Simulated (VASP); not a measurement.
Runs of VASP 6.6.1 on CuTe. The cell holds a slab with vacuum, 4 atoms: a = 3.215 Å, b = 3.921 Å, c = 21.877 Å, α = 90.00°, β = 90.00°, γ = 90.00°. 

```csv
task,level,potentials or basis,spin,cell,cutoff (eV),dipole correction,gap on the mesh (eV),relaxed volume (Å³/atom),largest force (eV/Å),work function (eV)
band structure,PBE+D3(BJ),"VASP PAW PBE potentials, release 64 (Te, Cu)","SOC, no magnetisation","Pmmn, 68.96 Å³/atom",520,yes,-,-,(b),4.39
band structure,PBE+D3(BJ),"VASP PAW PBE potentials, release 64 (Te, Cu)",off,"Pmmn, 68.96 Å³/atom",520,yes,-,-,-,4.46
relaxation of cell and atoms,LDA,"VASP PAW LDA potentials, release 64 (Te, Cu)",off,relaxed,600,-,none,67.49,-,-
relaxation of cell and atoms,PBE+D3(BJ),"VASP PAW PBE potentials, release 64 (Te, Cu)",off,relaxed,600,-,none,68.96,-,-
band structure,r2SCAN,"VASP PAW PBE potentials, release 64 (Te, Cu)",off,"Pmmn, 68.96 Å³/atom",520,yes,-,-,(a),4.59
```

Alike in all rows: k mesh 10 × 8 × 1; smearing gaussian 0.03 eV.

Fill in the values left out.

(a) 0.15; (b) 0.01.

Caveats: spin-orbit coupling is left out, which moves the levels of the heavy elements (some runs); the PAW data sets were made with another functional, which shifts forces and pressure a little (some runs).

A k mesh can miss the band edges, and rows without SOC leave out spin-orbit coupling on Te.

A gap of «none» marks a metal or a gap under the smearing width.

Timing: 5 timed runs behind this (inputs of 4 atoms) took 2.6 to 28 min of wall time each (median 10 min), on 1 to 2 MPI ranks of AMD EPYC 9R45 (Zen 5) or Intel Xeon 6975P-C (Granite Rapids). Of these: PBE+D3(BJ) band structure, 2.6 min on 2 MPI ranks; LDA cell relaxation, 28 min on one MPI rank. The times give a sense of scale, and aren't a controlled comparison. The hosts were shared with other jobs, which can slow a run.
